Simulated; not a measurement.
The system is Ag2S.

```xyz
3
Lattice="0.0000 3.1240 3.1240 3.1240 0.0000 3.1240 3.1240 3.1240 0.0000" Properties=species:S:1:pos:R:3 pbc="T T T"
Ag    1.5620    1.5620    1.5620
Ag    4.6860    4.6860    4.6860
S     0.0000    0.0000    0.0000
```

The cell is a database's computed one.

```yaml
Program: an electronic-structure code
Task: relaxation of cell and atoms
Functional: BLYP
Dispersion: D4
Potentials_or_basis: built-in PAW
Cutoff: "420 eV (not typed: the program's choice for these potentials)"
k_mesh: 7 × 7 × 7
Occupations: fermi-dirac, width 0.05 eV
Spin: no spin polarisation
```

At the start: volume 20.33 Å³/atom.

**Question.** Where does the relaxation end?

**Answer.** It ends after 4 steps and the volume is 19.82 Å³/atom (-2.5 %); space group Fm-3m (No. 225, to 0.05 Å).

The path:
| step | energy change (eV) | largest force (eV/Å) | volume (Å³) |
| --- | --- | --- | --- |
| 1 | 0.0000 | 0.0000 | 60.98 |
| 2 | -0.0080 | 0.0000 | 59.11 |
| 3 | -0.0083 | 0.0000 | 59.47 |
| 4 | -0.0079 | 0.0000 | 59.47 |

Final structure:
```xyz
3
Lattice="0.0000 3.0981 3.0981 3.0981 0.0000 3.0981 3.0981 3.0981 0.0000" Properties=species:S:1:pos:R:3 pbc="T T T"
Ag    1.5491    1.5491    1.5491
Ag    4.6472    4.6472    4.6472
S     0.0000    0.0000    0.0000
```

Caveat: the plane-wave basis is chosen anew once the cell has moved, so the energies of steps on either side of that aren't comparable; the PAW data sets come from PBE, with cores solved anew for the run's functional, which leaves a small shift of forces and pressure.

Run time: the BLYP+D4 cell relaxation behind this (3 atoms in its input) took 3.7 s (wall time) on 2 threads of Intel Xeon Platinum 8175M (Skylake/Cascade Lake), with a peak memory of 0.41 GiB. Command: `dft run input.yaml --threads 2 --pin off --max-ram 5632MiB --backend cpu --events-out ev --progress --plain --runs-dir out`. The host was shared, so the time is rough. The program was a development build.
